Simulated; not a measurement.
A crystal relaxed with r2SCAN+rVV10 has space group R3m:H (No. 160) and a = 3.756 Å, c = 24.090 Å.

| atom | site | x | y | z |
| --- | --- | --- | --- | --- |
| Xx | 3a | 0.0000 | 0.0000 | 0.0507 |
| Xx | 3a | 0.6667 | 0.3333 | 0.2830 |
| Se | 3a | 0.6667 | 0.3333 | 0.0986 |
| Se | 3a | 0.3333 | 0.6667 | 0.2350 |

The r2SCAN gap is direct at T: 1.46 eV. The PBE gap is direct at T: 0.96 eV. With LDA the gap is 0.72 eV and direct, at T. Meshes: r2SCAN 8×8×8, PBE 8×8×8, LDA 8×8×8.

Q: Which element is Xx?
A. B
B. Tl
C. In
D. Ga

A: D. Xx is Ga: a 4-atom cell of GaSe (R3m) from a materials database. Around Ga lie 1 Ga at 2.43 Å and 3 Se at 2.46 Å; around Se lie 3 Ga at 2.46 Å.

Calculated for a static, non-magnetic cell.

Spin-orbit coupling is left out.

Cost: 5 timed runs behind this (inputs of 4 atoms) needed 12 s to 3.8 min of wall time each (median 26 s), on 2 threads of Intel Xeon Platinum 8175M (Skylake/Cascade Lake). The hosts were shared, and the program was a development build.
